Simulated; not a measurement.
# Electric field gradients in LiInSi2O6

The cell is a Materials Project structure (computed, not necessarily an observed phase), taken as it stands.

Space group C2/c (No. 15); a = 9.9677, b = 9.2192, c = 5.4519 Å, β = 110.86°.

```csv
site,Wyckoff,site symmetry,x,y,z
Li,4e,2,0.5000,0.2574,0.7500
In,4e,2,0.5000,0.6098,0.7500
Si,8f,1,0.3010,0.9155,0.7807
O9,8f,1,0.6483,0.9828,0.9530
O13,8f,1,0.1223,0.0834,0.1640
O14,8f,1,0.6264,0.2416,0.1312
```

One atom of each set is listed; the run and its k-mesh use a cell of 20 atoms with edges of 6.79, 6.79, 5.45 Å.

Method: Kohn–Sham DFT, PBE, plane waves and PAW, scalar-relativistic, 420 eV cutoff, Γ-centred 4×4×5 k-points, Fermi–Dirac smearing 0.02 eV.

Conventions: |V_zz| ≥ |V_yy| ≥ |V_xx|, η = (V_xx − V_yy)/V_zz, C_Q = eQV_zz/h.

Li-7: I = 3/2, Q = -40.10 mb; ¹¹³In: I = 9/2, Q = 761.0 mb; 17O: I = 5/2, Q = -25.58 mb. Nuclear quadrupole moments: year-2017 set (Pyykkö).

| site | atoms | first shell | V_zz (10²¹ V/m²) | η | C_Q (MHz) |
| --- | --- | --- | --- | --- | --- |
| Li | 2 | 4 O at 2.02–2.07 Å; also 2 O at 2.94 Å | -0.24 | 0.14 | 0.236 |
| In | 2 | 6 O at 2.11–2.30 Å | -3.25 | 0.47 | -59.7 |
| Si | 4 | 4 O at 1.61–1.67 Å | -2.61 | 0.61 | – |
| O9 | 4 | 2 Si at 1.65 Å, angle 144°; also 1 Li at 2.94 Å | 9.66 | 0.09 | -5.98 |
| O13 | 4 | 1 Si at 1.67 Å, 1 Li at 2.07 Å, 2 In at 2.16–2.30 Å | -5.80 | 0.80 | 3.59 |
| O14 | 4 | 1 Si at 1.61 Å, 1 Li at 2.02 Å, 1 In at 2.11 Å | 7.66 | 0.30 | -4.74 |

At O9 V_zz runs parallel to the line that joins its two neighbours (within 4°).

Si has no stable isotope with a ground-state quadrupole moment in the table, so no C_Q is given.

Without spin–orbit coupling (the program notes it for In) the gradients can shift by some per cent, and by up to a factor of two, as the program warns. With these PAW files V_zz is typically within 2 to 3 % of all-electron values, but misses above 10 % occur on Li.

The run behind this (20 atoms in its input) needed 61 s of wall time on one thread of Arm Neoverse V1. The command was `dft run input.yaml --threads 1 --pin off --max-ram 2560MiB --backend cpu --events-out ev --progress --plain --runs-dir out`. The host was shared with other jobs. The program was a development build.
